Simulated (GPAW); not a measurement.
# VS (P6_3/mmc) in GPAW: further runs

Aim: see how the results for VS move with the level of theory and the settings. Levels: PBEsol, PBE. Tasks: single point.

Program: GPAW 26.7.0. These are calculated values, not measurements. Logs are shortened: lines on timing, memory, paths and dates and some standing lists are left out, and cuts for length are marked. The log counts tension as positive stress, the text compression.

### 1 The structure

It takes space group P6_3/mmc (No. 194, hexagonal). The conventional cell has a = 3.340 Å, b = 3.340 Å, c = 5.785 Å, α = 90.00°, β = 90.00°, γ = 120.00°. V (site symmetry -3m) has 6 S at 2.41 Å as nearest neighbours. S (site symmetry -6m2) has 6 V at 2.41 Å as nearest neighbours.

### 2 Single point, PBEsol, collinear spin, ferromagnetic start

run.py reads:

```python
from ase import Atoms
from ase.dft.bandgap import bandgap
from ase.io import write
from ase.units import Bohr, GPa
from gpaw import GPAW, PW, setup_paths
from gpaw.elf import elf_from_dft_calculation

setup_paths.insert(0, '.')

atoms = Atoms(['V', 'V', 'S', 'S'],
              cell=[[3.34, 0.0, 0.0],
                    [-1.67, 2.8925248486, 0.0],
                    [0.0, 0.0, 5.785]],
              scaled_positions=[[0.0, 0.0, 0.5],
                                [0.0, 0.0, 0.0],
                                [0.6666666667, 0.3333333333, 0.75],
                                [0.3333333333, 0.6666666667, 0.25]],
              pbc=True)
atoms.set_initial_magnetic_moments([2.0, 2.0, 0.0, 0.0])

calc = GPAW(mode=PW(600),
            xc='PBEsol',
            kpts={'size': (9, 9, 5), 'gamma': True},
            occupations={'name': 'methfessel-paxton', 'order': 0, 'width': 0.05},
            nbands=35,
            convergence={'density': 1e-05, 'energy': 1e-05},
            maxiter=150,
            txt='gpaw.txt')
atoms.calc = calc
energy = atoms.get_potential_energy()
forces = atoms.get_forces()
stress = atoms.get_stress()
calc.write('gs.gpw')
write('result.traj', atoms)
print(f'Energy: {energy:.6f} eV')
print('Forces (eV/A):')
print(forces.round(4))
print('Stress (GPa):', (stress / GPa).round(3))
print('Moments:', calc.get_magnetic_moments().round(3))
print('Fermi level:', round(calc.get_fermi_level(), 4), 'eV')
print(f'Gap: {bandgap(calc)[0]:.4f} eV, direct: {bandgap(calc, direct=True)[0]:.4f} eV')

# fields on the real-space grid
write('density.cube', atoms, data=calc.get_pseudo_density() * Bohr**3)
write('potential.cube', atoms, data=calc.get_electrostatic_potential())
write('spin.cube', atoms, data=(calc.get_pseudo_density(spin=0) - calc.get_pseudo_density(spin=1)) * Bohr**3)
write('elf.cube', atoms, data=elf_from_dft_calculation(calc).data)
```

Potentials or basis: PAW data sets generated in the run's folder for this functional, pw.

The run is started by

```
gpaw-setup -f PBEsol S V
OMP_NUM_THREADS=1 python run.py
```

gpaw.txt:

```text
__  _  _
 | _ |_)|_||  |
 |__||  | ||/\| - 26.7.0

Input parameters:
  mode=PW(ecut=600.0),
  convergence={'density': 1e-05, 'energy': 1e-05},
  kpts=MonkhorstPack(size=(9, 9, 5), gamma=True),
  maxiter=150,
  nbands=35,
  occupations=Occupations(name='methfessel-paxton', order=0, width=0.05),
  xc=XC(name='PBEsol')

Diagonalizing LCAO Hamiltonian
Converting LCAO to pw mode

            S

       V S

       V

Atoms  # Å, Bohr magnetons
|   | symbol |         x |        y |        z |    initial magnetic moments |
|---|--------|-----------|----------|----------|-----------------------------|
| 0 |      V |  0.000000 | 0.000000 | 2.892500 | ( 0.0000,  0.0000,  2.0000) |
| 1 |      V |  0.000000 | 0.000000 | 0.000000 | ( 0.0000,  0.0000,  2.0000) |
| 2 |      S |  1.670000 | 0.964175 | 4.338750 | ( 0.0000,  0.0000,  0.0000) |
| 3 |      S | -0.000000 | 1.928350 | 1.446250 | ( 0.0000,  0.0000,  0.0000) |

Unit cell  # Å
| periodic |         x |        y |        z |  lengths |     angles |
|----------|-----------|----------|----------|----------|------------|
|      yes |  3.340000 | 0.000000 | 0.000000 | 3.340000 |  90.000000 |
|      yes | -1.670000 | 2.892525 | 0.000000 | 3.340000 |  90.000000 |
|      yes |  0.000000 | 0.000000 | 5.785000 | 5.785000 | 120.000000 |

Number of symmetries: 12
Symmetry operations  # r_c * U_cc + t_c -> r_c
|    | kind |            matrix            |
|----|------|------------------------------|
|  0 |  σ   |  1, 1, 0,  0,-1, 0,  0, 0, 1 |
|  1 |  S6  |  1, 1, 0, -1, 0, 0,  0, 0,-1 |
|  2 |  E   |  1, 0, 0,  0, 1, 0,  0, 0, 1 |
|  3 |  C2  |  1, 0, 0, -1,-1, 0,  0, 0,-1 |
|  4 |  C2  |  0, 1, 0,  1, 0, 0,  0, 0,-1 |
|  5 |  C3  |  0, 1, 0, -1,-1, 0,  0, 0, 1 |
|  6 |  S6  |  0,-1, 0,  1, 1, 0,  0, 0,-1 |
|  7 |  σ   |  0,-1, 0, -1, 0, 0,  0, 0, 1 |
|  8 |  σ   | -1, 0, 0,  1, 1, 0,  0, 0, 1 |
|  9 |  i   | -1, 0, 0,  0,-1, 0,  0, 0,-1 |
| 10 |  C3  | -1,-1, 0,  1, 0, 0,  0, 0, 1 |
| 11 |  C2  | -1,-1, 0,  0, 1, 0,  0, 0,-1 |

BZ-sampling:
  Number of BZ points: 405
  Number of IBZ points: 50

  Monkhorst-Pack size: [9, 9, 5]
  Monkhorst-Pack shift: [0, 0, 0]

K-points  # in reciprocal-cell coordinates
|     |                                coordinates |     weight |
|-----|--------------------------------------------|------------|
|   0 | (  0.00000000,   0.00000000,   0.00000000) | 0.00246914 |
|   1 | (  0.00000000,   0.00000000,   0.20000000) | 0.00493827 |
|   2 | (  0.00000000,   0.00000000,   0.40000000) | 0.00493827 |
|   3 | (  0.11111111,   0.00000000,  -0.40000000) | 0.01481481 |
|   4 | (  0.11111111,   0.00000000,  -0.20000000) | 0.01481481 |
|   5 | (  0.11111111,   0.00000000,   0.00000000) | 0.01481481 |
|   6 | (  0.11111111,   0.00000000,   0.20000000) | 0.01481481 |
|   7 | (  0.11111111,   0.00000000,   0.40000000) | 0.01481481 |
|   8 | (  0.22222222,  -0.11111111,   0.00000000) | 0.01481481 |
|   9 | (  0.22222222,  -0.11111111,   0.20000000) | 0.02962963 |
| ... |                                            |            |
|  49 | (  0.44444444,   0.44444444,   0.40000000) | 0.02962963 |

Plane wave coefficients: 1919
Cutoff: 600.0 eV

Spin-components: 2 (collinear spins)
Bands:           35
Projectors:      22
Spin-degeneracy: 1
Datatype:        complex128

Parallelization:
  kpt:    1
  domain: 1
  band:   1

Density:
  Valence electrons: 38.0
  Components: 2
  Grid points: [20 20 35]
  Charge: 0.0  # |e|

Potential:
  Grid points: [20 20 35]

species:
  V:
    name:    Vanadium
    Z:       23.0
    valence: 13
    core:    10
    charge:  0.0  # [|e|]
    compensation charges:
      type: gauss
      rc: 0.37  # [Å]
      lmax: 2
    cutoffs:
      filter: 2.14  # [Å]
      core: 0.96  # [Å]
    projectors
    | kind |    occ | energy [eV] | rcut [Å] |
    |------|--------|-------------|----------|
    |   3s |  2.000 |     -70.022 |    1.254 |
    |   4s |  2.000 |      -4.715 |    1.254 |
    |   3p |  6.000 |     -43.949 |    1.281 |
    |   4p |  0.000 |      -1.426 |    1.281 |
    |   3d |  3.000 |      -5.183 |    1.169 |
    |    d |        |      22.028 |    1.169 |

    Using partial waves for V as LCAO basis

  S:
    name:    Sulfur
    Z:       16.0
    valence: 6
    core:    10
    charge:  0.0  # [|e|]
    compensation charges:
      type: gauss
      rc: 0.24  # [Å]
      lmax: 2
    cutoffs:
      filter: 1.77  # [Å]
      core: 1.66  # [Å]
    projectors
    | kind |    occ | energy [eV] | rcut [Å] |
    |------|--------|-------------|----------|
    |   3s |  2.000 |     -17.192 |    0.974 |
    |   3p |  4.000 |      -6.978 |    0.979 |
    |    s |        |      10.020 |    0.974 |
    |    p |        |      20.234 |    0.979 |
    |    d |        |       0.000 |    0.900 |

    Using partial waves for S as LCAO basis

Reference energy: -73265.875742  # eV

eigensolver:
  PPCG
  Converge bands: occupied
  niter=2

density mixing:
  MSR1-Mixer
  Pratt-step length: 0.05
  Maximum mixing coefficient: 0.75
  Old densities: 10
  SVD Regularization: 0.005
  Good broyden scale: 1.0
  Trust region scale: 1.0
  Backstep threshold: 4.0
  History deletion threshold: 6.0
  Fourier metric: weight=20.0, sigma=0.015

occupation numbers:
  Methfessel-Paxton:
    width: 0.0500  # eV
    order: 0

poisson solver:
  ecut: 4800.0  # eV

xc functional:
  name: PBEsol with 2 nearest neighbor stencil

convergence criteria:
- Maximum integral of absolute [dens]ity change: 1e-05 electrons / valence electron
- Maximum [total energy] change in last 3 cyles: 1e-05 eV / valence electron
- Maximum integral of absolute [eigenst]ate change: 4e-08 eV^2 / valence electron
maximum number of iterations: 150

SCF iterations
|iter     | |      energy | eigst |  dens |  magmom |
|---------|-|-------------|-------|-------|---------|
|iter:   1| |  -30.189836 | +0.68 |       |  +4.0054|
|iter:   2| |  -30.365926 | -1.15 | -1.20 |  +3.9444|
|iter:   3| |  -33.525216 | -0.84 | -1.21 |  +2.5422|
|iter:   4| |  -32.285997 | -0.93 | -0.90 |  +3.1505|
|iter:   5| |  -31.231759 | -1.51 | -0.88 |  +3.2925|
|iter:   6| |  -30.637591 | -2.25 | -1.00 |  +2.5911|
|iter:   7| |  -30.655161 | -2.52 | -1.45 |  +1.8738|
|iter:   8| |  -30.708274 | -3.07 | -1.73 |  +1.0349|
|iter:   9| |  -30.717184 | -3.48 | -1.96 |  +0.9983|
|iter:  10| |  -30.724886 | -3.62 | -2.29 |  +0.7746|
|iter:  11| |  -30.731303 | -3.71 | -2.51 |  +0.5071|
|iter:  12| |  -30.736520 | -3.83 | -2.48 |  +0.2191|
|iter:  13| |  -30.737407 | -4.43 | -2.63 |  +0.0515|
|iter:  14| |  -30.737388 | -4.83 | -3.06 |  -0.0313|
|iter:  15| |  -30.737443c| -5.29 | -3.25 |  +0.0236|
|iter:  16| |  -30.737451c| -6.22 | -3.61 |  +0.0098|
|iter:  17| |  -30.737454c| -7.23 | -4.06 |  +0.0066|
|iter:  18| |  -30.737455c| -6.69 | -4.23 |  -0.0025|
|iter:  19| |  -30.737456c| -7.28 | -4.42 |  +0.0016|
|iter:  20| |  -30.737456c| -7.81c| -4.67 |  -0.0003|
|iter:  21| |  -30.737456c| -8.42c| -5.40c|  -0.0000|

Converged in 21 steps
Energy contributions relative to reference atoms: (reference = -73265.875742)

Energy contributions:
  Kinetic:          -0.854500
  Coulomb:           0.981419
  Zero:              0.363063
  External:          0.000000
  Xc:              -31.224833
  Entropy:          -0.005209
  Spinorbit:         0.000000
  ----------------------------
  Free energy:     -30.740060
  Extrapolated:    -30.737456

dipole moment: (-8.013109, -13.879112, -13.878992)  # |e|*Ang

Total magnetic moment: (0.000000, 0.000000, -0.000010)

Local magnetic moments
|        x |        y |         z |
|----------|----------|-----------|
| 0.000000 | 0.000000 |  0.000056 |  # V    0
| 0.000000 | 0.000000 | -0.000064 |  # V    1
| 0.000000 | 0.000000 | -0.000003 |  # S    2
| 0.000000 | 0.000000 | -0.000003 |  # S    3

Fermi level: 10.476
Eigenvalues  # (at kpt = [0.000, 0.000, 0.000])
| band index |      eig [eV] | occ [0-1] |      eig [eV] | occ [0-1] |
|------------|---------------|-----------|---------------|-----------|
|          0 |       -53.933 |     1.000 |       -53.933 |     1.000 |
|        ... |               |           |               |           |
|         13 |         7.906 |     1.000 |         7.906 |     1.000 |
|         14 |         7.914 |     1.000 |         7.914 |     1.000 |
|         15 |         8.473 |     1.000 |         8.473 |     1.000 |
|         16 |         8.473 |     1.000 |         8.473 |     1.000 |
|         17 |         9.375 |     1.000 |         9.375 |     1.000 |
|         18 |         9.375 |     1.000 |         9.375 |     1.000 |
[... 8 lines left out ...]
|         27 |        15.146 |     0.000 |        15.146 |     0.000 |
|         28 |        17.553 |     0.000 |        17.553 |     0.000 |
|        ... |               |           |               |           |
|         34 |        22.489 |     0.000 |        22.489 |     0.000 |

No gap
No difference between direct/indirect transitions

Forces  # eV/Ang
|        x |        y |        z |
|----------|----------|----------|
|  0.00000 | -0.00000 |  0.00000 |  # V    0
| -0.00000 | -0.00000 |  0.00000 |  # V    1
|  0.00000 | -0.00000 |  0.00002 |  # S    2
|  0.00000 |  0.00000 | -0.00002 |  # S    3

Stress tensor  # eV/Ang^3
|        x |        y |         z |
|----------|----------|-----------|
| 0.088884 | 0.000000 |  0.000000 |
| 0.000000 | 0.088884 |  0.000000 |
| 0.000000 | 0.000000 | -0.009077 |

# Writing to gs.gpw (mode='')
```

It took 3.6 min on 1 thread of Arm Neoverse V2, shared host; peak memory 0.29 GiB.

Results:

```
Free energy            : -30.7401 eV
Pressure               : -9.0 GPa
Band gap on the k mesh : none (metal or under the smearing width)
Net moment             : 0.00 μB per cell
```

### 3 Single point, PBE, collinear spin, ferromagnetic start

run.py reads:

```python
from ase.dft.bandgap import bandgap
from ase.io import read, write
from ase.units import GPa
from gpaw import GPAW, PW

atoms = read('VS.xyz')
atoms.set_initial_magnetic_moments([2.0, 2.0, 0.0, 0.0])

calc = GPAW(mode=PW(600),
            xc='PBE',
            kpts={'size': (9, 9, 5), 'gamma': True},
            occupations={'name': 'methfessel-paxton', 'order': 0, 'width': 0.05},
            nbands=35,
            convergence={'density': 1e-05, 'energy': 1e-05},
            maxiter=150,
            txt='gpaw.txt')
atoms.calc = calc
energy = atoms.get_potential_energy()
forces = atoms.get_forces()
stress = atoms.get_stress()
calc.write('gs.gpw')
write('result.traj', atoms)
print(f'Energy: {energy:.6f} eV')
print('Forces (eV/A):')
print(forces.round(4))
print('Stress (GPa):', (stress / GPa).round(3))
print('Moments:', calc.get_magnetic_moments().round(3))
print('Fermi level:', round(calc.get_fermi_level(), 4), 'eV')
print(f'Gap: {bandgap(calc)[0]:.4f} eV, direct: {bandgap(calc, direct=True)[0]:.4f} eV')
```

VS.xyz reads:

```xyz
4
Lattice="3.3400000000 0.0000000000 0.0000000000 -1.6700000000 2.8925248486 0.0000000000 0.0000000000 0.0000000000 5.7850000000" Properties=species:S:1:pos:R:3 pbc="T T T"
V      0.0000000000      0.0000000000      2.8925000000
V      0.0000000000      0.0000000000      0.0000000000
S      1.6700000002      0.9641749494      4.3387500000
S     -0.0000000002      1.9283498992      1.4462500000
```

Potentials or basis: GPAW PAW data sets (gpaw-data 1.2.1), pw.

The run is started by

```
OMP_NUM_THREADS=1 python run.py
```

gpaw.txt:

```text
__  _  _
 | _ |_)|_||  |
 |__||  | ||/\| - 26.7.0

Input parameters:
  mode=PW(ecut=600.0),
  convergence={'density': 1e-05, 'energy': 1e-05},
  kpts=MonkhorstPack(size=(9, 9, 5), gamma=True),
  maxiter=150,
  nbands=35,
  occupations=Occupations(name='methfessel-paxton', order=0, width=0.05),
  xc=XC(name='PBE')

Diagonalizing LCAO Hamiltonian
Converting LCAO to pw mode

            S

       V S

       V

Atoms  # Å, Bohr magnetons
|   | symbol |         x |        y |        z |    initial magnetic moments |
|---|--------|-----------|----------|----------|-----------------------------|
| 0 |      V |  0.000000 | 0.000000 | 2.892500 | ( 0.0000,  0.0000,  2.0000) |
| 1 |      V |  0.000000 | 0.000000 | 0.000000 | ( 0.0000,  0.0000,  2.0000) |
| 2 |      S |  1.670000 | 0.964175 | 4.338750 | ( 0.0000,  0.0000,  0.0000) |
| 3 |      S | -0.000000 | 1.928350 | 1.446250 | ( 0.0000,  0.0000,  0.0000) |

Unit cell  # Å
| periodic |         x |        y |        z |  lengths |     angles |
|----------|-----------|----------|----------|----------|------------|
|      yes |  3.340000 | 0.000000 | 0.000000 | 3.340000 |  90.000000 |
|      yes | -1.670000 | 2.892525 | 0.000000 | 3.340000 |  90.000000 |
|      yes |  0.000000 | 0.000000 | 5.785000 | 5.785000 | 120.000000 |

Number of symmetries: 12
Symmetry operations  # r_c * U_cc + t_c -> r_c
|    | kind |            matrix            |
|----|------|------------------------------|
|  0 |  σ   |  1, 1, 0,  0,-1, 0,  0, 0, 1 |
|  1 |  S6  |  1, 1, 0, -1, 0, 0,  0, 0,-1 |
|  2 |  E   |  1, 0, 0,  0, 1, 0,  0, 0, 1 |
|  3 |  C2  |  1, 0, 0, -1,-1, 0,  0, 0,-1 |
|  4 |  C2  |  0, 1, 0,  1, 0, 0,  0, 0,-1 |
|  5 |  C3  |  0, 1, 0, -1,-1, 0,  0, 0, 1 |
|  6 |  S6  |  0,-1, 0,  1, 1, 0,  0, 0,-1 |
|  7 |  σ   |  0,-1, 0, -1, 0, 0,  0, 0, 1 |
|  8 |  σ   | -1, 0, 0,  1, 1, 0,  0, 0, 1 |
|  9 |  i   | -1, 0, 0,  0,-1, 0,  0, 0,-1 |
| 10 |  C3  | -1,-1, 0,  1, 0, 0,  0, 0, 1 |
| 11 |  C2  | -1,-1, 0,  0, 1, 0,  0, 0,-1 |

BZ-sampling:
  Number of BZ points: 405
  Number of IBZ points: 50

  Monkhorst-Pack size: [9, 9, 5]
  Monkhorst-Pack shift: [0, 0, 0]

K-points  # in reciprocal-cell coordinates
[... 131 lines left out ...]
|iter:   5| |  -29.325673 | -1.56 | -0.96 |  +3.2691|
|iter:   6| |  -28.393828 | -2.19 | -0.95 |  +2.6286|
|iter:   7| |  -28.410834 | -2.63 | -1.54 |  +2.0649|
|iter:   8| |  -28.456097 | -3.05 | -1.80 |  +1.3590|
|iter:   9| |  -28.473322 | -2.94 | -1.97 |  +0.6546|
|iter:  10| |  -28.482022 | -3.48 | -2.17 |  +0.9878|
|iter:  11| |  -28.483564 | -4.28 | -2.47 |  +0.9619|
|iter:  12| |  -28.485864 | -4.07 | -2.58 |  +0.8161|
|iter:  13| |  -28.487938 | -4.05 | -2.59 |  +0.6665|
|iter:  14| |  -28.488823 | -4.68 | -2.50 |  +0.6097|
|iter:  15| |  -28.492324 | -4.18 | -2.62 |  +0.4464|
|iter:  16| |  -28.491813 | -5.19 | -2.48 |  +0.4499|
|iter:  17| |  -28.493569 | -4.85 | -2.65 |  +0.3717|
|iter:  18| |  -28.496470 | -3.95 | -2.59 |  +0.1380|
|iter:  19| |  -28.493343 | -3.87 | -2.89 |  +0.3690|
|iter:  20| |  -28.496619 | -3.92 | -2.67 |  +0.1210|
|iter:  21| |  -28.496821 | -4.10 | -3.15 |  -0.0571|
|iter:  22| |  -28.496863c| -5.76 | -3.23 |  -0.0452|
|iter:  23| |  -28.496908c| -5.40 | -3.39 |  +0.0034|
|iter:  24| |  -28.496915c| -6.31 | -3.78 |  +0.0140|
|iter:  25| |  -28.496918c| -6.33 | -4.05 |  +0.0022|
|iter:  26| |  -28.496918c| -7.17 | -4.46 |  -0.0016|
|iter:  27| |  -28.496918c| -7.64c| -4.75 |  -0.0009|
|iter:  28| |  -28.496918c| -7.78c| -4.98 |  -0.0004|
|iter:  29| |  -28.496918c| -7.91c| -5.19c|  +0.0001|

Converged in 29 steps
Energy contributions relative to reference atoms: (reference = -73356.230919)

Energy contributions:
  Kinetic:           5.420600
  Coulomb:          -4.611714
  Zero:              0.381999
  External:          0.000000
  Xc:              -29.685211
  Entropy:          -0.005185
  Spinorbit:         0.000000
  ----------------------------
  Free energy:     -28.499511
  Extrapolated:    -28.496918

dipole moment: (-7.983292, -13.827468, -13.827349)  # |e|*Ang

Total magnetic moment: (0.000000, 0.000000, 0.000068)

Local magnetic moments
|        x |        y |         z |
|----------|----------|-----------|
| 0.000000 | 0.000000 | -0.000491 |  # V    0
| 0.000000 | 0.000000 |  0.000589 |  # V    1
| 0.000000 | 0.000000 | -0.000007 |  # S    2
| 0.000000 | 0.000000 | -0.000007 |  # S    3

Fermi level: 10.605
Eigenvalues  # (at kpt = [0.000, 0.000, 0.000])
| band index |      eig [eV] | occ [0-1] |      eig [eV] | occ [0-1] |
|------------|---------------|-----------|---------------|-----------|
|          0 |       -54.055 |     1.000 |       -54.055 |     1.000 |
|        ... |               |           |               |           |
|         13 |         7.995 |     1.000 |         7.995 |     1.000 |
|         14 |         8.065 |     1.000 |         8.065 |     1.000 |
|         15 |         8.550 |     1.000 |         8.550 |     1.000 |
|         16 |         8.550 |     1.000 |         8.550 |     1.000 |
|         17 |         9.505 |     1.000 |         9.506 |     1.000 |
|         18 |         9.506 |     1.000 |         9.506 |     1.000 |
[... 8 lines left out ...]
|         27 |        15.349 |     0.000 |        15.349 |     0.000 |
|         28 |        17.712 |     0.000 |        17.712 |     0.000 |
|        ... |               |           |               |           |
|         34 |        22.716 |     0.000 |        22.716 |     0.000 |

No gap
No difference between direct/indirect transitions

Forces  # eV/Ang
|        x |        y |        z |
|----------|----------|----------|
|  0.00000 | -0.00000 |  0.00000 |  # V    0
|  0.00000 | -0.00000 |  0.00000 |  # V    1
|  0.00000 |  0.00000 | -0.00006 |  # S    2
| -0.00000 |  0.00000 |  0.00006 |  # S    3

Stress tensor  # eV/Ang^3
|        x |        y |         z |
|----------|----------|-----------|
| 0.049705 | 0.000000 |  0.000000 |
| 0.000000 | 0.049705 |  0.000000 |
| 0.000000 | 0.000000 | -0.048517 |

# Writing to gs.gpw (mode='')
```

Run time: 4.5 min. Hardware: 1 thread of Arm Neoverse V2, shared host; peak memory 0.28 GiB.

Results:

* Free energy: -28.4995 eV
* Pressure: -2.7 GPa
* Band gap on the k mesh: none (metal or under the smearing width)
* Net moment: 0.00 μB per cell

With open d or f shells a metallic result of PBE can be an artefact of self-interaction; +U or a hybrid may open a gap.
